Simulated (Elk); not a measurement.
An Elk run on Sb with settings drawn from a wide range, so not all are converged; totals and levels move with the basis, and no second program has checked them. All numbers below come from Elk 11.2.3 with local patches, DFT, LDA (Perdew-Zunger), all-electron APW+lo, Dirac cores, scalar-relativistic bands. Elk's input is in atomic units.

Command: `OMP_NUM_THREADS=1 elk` The run took 3.3 min on 1 thread of Arm Neoverse N1 (shared host), peak memory 0.14 GiB.

```
tasks
  0
  110
  115
  10

xctype
  2

rgkmax
  8

gmaxvr
  16

lmaxapw
  10

lmaxo
  8

lmaxi
  4

nrmtscf
  1

nempty
  12

epspot
  1e-05

epsengy
  1e-05

maxscl
  100

swidth
  0.004

stype
  3

lradstp
  4

mixtype
  3

hmaxvr
  6

tforce
  .true.

sppath
  './'

avec
  5.82073857654 0.00000000000 0.00000000000
  0.00000000000 8.10458286114 0.00000000000
  -0.07254480420 0.00000000000 8.21332829627

atoms
  1
  'Sb.in'
  2
  0.988611000000 0.750000000000 0.758834000000   0.000 0.000 0.000
  0.011389000000 0.250000000000 0.241166000000   0.000 0.000 0.000

ngridk
  11 8 8

wplot
  120 100 1
  -0.55 0.3
```

Muffin-tin radii in the species files: Sb 2.60 bohr.

Structure from Materials Project entry mp-1179605 (possibly hypothetical), not relaxed further. The listed cell was then made from it by scaling, straining or moving an atom.

Spin–orbit coupling is left out, though it moves levels of the heavy atoms by tenths of an eV or more.

Task: What does the run give?

Result: It converged; total energy -12956.3554 Ha, charge error 0.0018 e; sphere charges Sb1 48.99, Sb2 48.99 e; gap none; Sb1 core levels 1s 30245.7, 2s 4598.2, 2p1/2 4303.8, 2p3/2 4052.3, 3s 897.3, 3p1/2 776.7, 3p3/2 730.3, 3d3/2 516.7, 3d5/2 507.1, 4s 143.7, 4p1/2 102.9, 4p3/2 94.2 eV below the Fermi level; 16 SCF iterations.
